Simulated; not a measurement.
Runs of the program on MgS (Niningerite). The structure is cubic, space group Fm-3m (No. 225). The conventional cell has a = 5.203 Å, b = 5.203 Å, c = 5.203 Å, α = 90.00°, β = 90.00°, γ = 90.00°. S (site symmetry m-3m) is surrounded by 6 Mg at 2.60 Å. Mg (site symmetry m-3m) has 6 S at 2.60 Å as nearest neighbours.

| task | level | cell | cutoff (eV) | points for each segment of the path | gap on the mesh (eV) | pressure (GPa) | relaxed volume (Å³/atom) |
| --- | --- | --- | --- | --- | --- | --- | --- |
| band structure | r2SCAN | as given | 500 | 14 | (a) | 0.0 | - |
| relaxation of cell and atoms | PBEsol+D4 | relaxed | 420 | - | 2.90 | 0.0 | 17.07 |
| relaxation of cell and atoms | BLYP | relaxed | 420 | - | 2.85 | 0.0 | 18.48 |
| relaxation of cell and atoms | PBEsol+D3(BJ) | relaxed | 420 | - | 2.93 | 0.0 | 16.76 |
| relaxation of cell and atoms | RPBE+D4 | relaxed | 420 | - | 3.14 | 0.0 | 17.04 |
| band structure | BLYP | as given | 420 | 14 | 2.97 | (b) | - |
| relaxation of cell and atoms | RPBE+D3(BJ) | relaxed | 420 | - | 3.41 | 0.0 | 14.87 |

Alike in all rows: potentials or basis built-in PAW; no spin polarisation; k mesh 9 × 9 × 9; smearing fermi-dirac 0.05 eV.

Task: Estimate the missing entries.

Result: (a) 3.59; (b) 3.7.

Caveats: the PAW data sets come from PBE, with cores solved anew for the run's functional, which leaves a small shift of forces and pressure; odd divisions of the mesh miss points on the zone boundary, where band edges often lie, so the gap on the mesh can be too wide (some runs); the plane-wave basis is chosen anew once the cell has moved, so the energies of steps on either side of that aren't comparable (some runs); the k mesh misses the band edges, so the gap on the mesh is wider than the one along the path (some runs); the volume moved by over 15 % (some runs); the volume moved by -16 % from the deposited cell, more than functionals usually miss (some runs).

Runs at the PBE level aren't shown here.

Wall times with 2 atoms in the input: BLYP band structure, 1.5 s; r2SCAN band structure, 2.2 s; RPBE+D3(BJ) cell relaxation, 2.4 s; BLYP cell relaxation, 2.7 s; PBEsol+D4 cell relaxation, 3 s; PBEsol+D3(BJ) cell relaxation, 3 s; RPBE+D4 cell relaxation, 3.5 s. They ran on 2 threads of Intel Xeon Platinum 8488C (Sapphire Rapids). Launch command: `dft run input.yaml --threads 2 --pin off --max-ram 5632MiB --backend cpu --events-out ev --progress --plain --runs-dir out`. Each time covers all that its run computed. The hosts were shared, so the times are rough. The program was a development build.
